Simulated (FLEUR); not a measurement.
SiC (Moissanite 3C):

```
Si C
1.0
     0.00000    2.17900    2.17900
     2.17900    0.00000    2.17900
     2.17900    2.17900    0.00000
Si C
1 1
Cartesian
  0.0000 0.0000 0.0000
  3.2685 3.2685 3.2685
```

Base run:

- Program: FLEUR MaX-R8.1 (later development tree)
- Functional: r2SCAN
- Potentials or basis: all-electron
- Basis: FLAPW
- Kmax: 5.54 1/bohr
- k mesh: 10 × 10 × 10
- Occupations: fermi-dirac, width 0.05 eV
- Spin: no spin polarisation

Its results: band gap on the k mesh 1.73 eV, indirect (least direct gap 5.06 eV).

Question: The run is repeated on the same cell with these changes: functional from r2SCAN to PBE. What comes out?

Answer: Band gap on the k mesh 1.36 eV, indirect (least direct gap 4.55 eV).

r2SCAN gives the wider gap, since meta-GGAs in the generalised Kohn-Sham scheme recover part of the derivative discontinuity.

Caveats: the meta-GGA is that of a development version, with a GGA for the radial functions and cores and without core tails (some runs).

Not every run made on this cell is shown here.

Wall-clock times with 2 atoms in the input: PBE band structure, 82 s on one thread of Arm Neoverse V1; r2SCAN band structure, 86 s on one thread of Intel Xeon Platinum 8259CL (Skylake/Cascade Lake). This isn't a like-for-like benchmark. The hosts were shared, so the times are rough.
